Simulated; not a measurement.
## CuPd (Pm-3m): electronic heat capacity and spin susceptibility from the density of states

Level of theory: DFT r2SCAN, scalar-relativistic, plane waves, PAW.

Cutoff 500 eV; k points 14×14×14 on the computed 2-atom cell (Γ-centred); Gaussian smearing, width 0.10 eV; no spin polarisation.

Relaxed cell: Pm-3m, a = 2.980 Å, b = 2.980 Å, c = 2.980 Å, α = 90.00°, β = 90.00°, γ = 90.00°, 2 atoms in the primitive cell. Whether it is the stable form of this composition wasn't checked.

The density of states at the Fermi level is 0.809 states/eV in the cell of 2 atoms (1 formula unit; both spins, tetrahedra on a 21×21×21 mesh).

**Question.** What Sommerfeld coefficient and Pauli susceptibility does this give?

**Answer.** Per formula unit N(E_F) = 0.809 states/eV. γ = (π²/3) k_B² N(E_F) N_A = 2.357 mJ/(mol K²) per state/eV, so γ = 1.9 mJ/(mol K²), a mole of formula units. χ_P = μ_B² N(E_F) N_A = 3.23×10⁻⁵ emu/mol per state/eV gives 2.6×10⁻⁵ emu/mol. This is the bare band result: a measured γ of the same phase is as a rule larger by a factor 1 + λ from phonons and spin fluctuations, the spin part of χ is larger by the Stoner factor, and a measured χ also holds orbital and core terms. N(E_F) at one energy is sensitive to the mesh where the density of states has sharp peaks.

Run time: the r2SCAN single point behind this (2 atoms in its input) needed 38 s (wall time) on one thread (processor not recorded). Launch command: `dft run input.yaml --threads 1 --pin off --max-ram 2560MiB --backend cpu --events-out ev --progress --plain --runs-dir out`. The program was a development build.
